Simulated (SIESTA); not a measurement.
Input of a SIESTA 5.4.2 run:

File run.py:

```python
from ase.io import read
from ase.calculators.siesta import Siesta
from ase.units import Ry, GPa
from ase.optimize import BFGS
from ase.filters import FrechetCellFilter

atoms = read("SiO2.cif")

fdf = {
    'SCFMustConverge': False,
    'OccupationFunction': 'FD',
    'ElectronicTemperature': '0.05 eV',
    'MaxSCFIterations': '120',
    'SCF.Mixer.Method': 'Pulay',
    'SCF.Mixer.Weight': '0.25',
    'SCF.Mixer.History': '8',
    'SCF.DM.Tolerance': '5.0e-05',
    'SCF.H.Tolerance': '1.0e-03 eV',
    'WriteForces': 'true',
    'Charge.Mulliken': 'end',
}
calc = Siesta(
    label="SiO2",
    command="siesta < PREFIX.fdf > PREFIX.out",
    pseudo_path="pseudos",
    pseudo_qualifier="",
    xc=('GGA', 'PBE'),
    basis_set="DZP",
    mesh_cutoff=800 * Ry,
    energy_shift=0.003 * Ry,
    kpts=[5, 5, 4],
    spin="non-polarized",
    fdf_arguments=fdf,
)
atoms.calc = calc

opt = BFGS(FrechetCellFilter(atoms), trajectory="relax.traj")
converged = opt.run(fmax=0.01, steps=40)
print("converged:", converged)
print("cell (A):", atoms.cell.cellpar().round(5))
print("scaled positions:")
print(atoms.get_scaled_positions().round(6))
print(f"energy = {atoms.get_potential_energy():.6f} eV")
free = atoms.get_potential_energy(force_consistent=True)
print(f"free energy = {free:.6f} eV")
print("forces (eV/A):")
print(atoms.get_forces(apply_constraint=False).round(6))
print("stress (GPa, Voigt order, tension positive):", (atoms.get_stress() / GPa).round(4))
```

File SiO2.cif:

```cif
data_SiO2
_cell_length_a 5.06108876
_cell_length_b 5.06108876
_cell_length_c 5.54050141
_cell_angle_alpha 90.00000000
_cell_angle_beta 90.00000000
_cell_angle_gamma 120.00000000
_space_group_name_H-M_alt 'P6_222'
_space_group_name_Hall 'P 62 2 (0 0 4)'
_space_group_IT_number 180
loop_
_space_group_symop_operation_xyz
'x,y,z'
'x-y,x,z+1/3'
'-y,x-y,z+2/3'
'-x,-y,z'
'-x+y,-x,z+1/3'
'y,-x+y,z+2/3'
'-y,-x,-z+2/3'
'-x,-x+y,-z+1/3'
'-x+y,y,-z'
'y,x,-z+2/3'
'x,x-y,-z+1/3'
'x-y,-y,-z'
loop_
_atom_site_label
_atom_site_type_symbol
_atom_site_symmetry_multiplicity
_atom_site_Wyckoff_symbol
_atom_site_fract_x
_atom_site_fract_y
_atom_site_fract_z
_atom_site_occupancy
Si1 Si 3 c 0.5000000000 0.0000000000 0.0000000000 1
O1 O 6 j 0.4172565700 0.2086282850 0.1666666667 1
```

Potentials or basis: PseudoDojo 0.5 standard (PBE files), DZP (energy shift 0.003 Ry).

The run is started by

```sh
$ python run.py
```

(1) What does it give for the band gap on the k mesh?

(2) Estimate the space group after relaxing (to 0.05 Å).

(3) Predict the relaxed volume.

Answers

(1) 5.54 eV, indirect (least direct gap 5.69 eV).

(2) P6_222 (No. 180).

(3) 14.06 Å³/atom.

Caveat: an odd mesh through Γ misses points on the zone boundary, where band edges often lie; the basis of atomic orbitals isn't converged, which shifts pressures, moduli and gaps.

The PBE cell relaxation behind this (9 atoms in its input) needed 5.3 min on one thread of Intel Xeon 6975P-C (Granite Rapids). The host was shared with other jobs, which can slow a run.
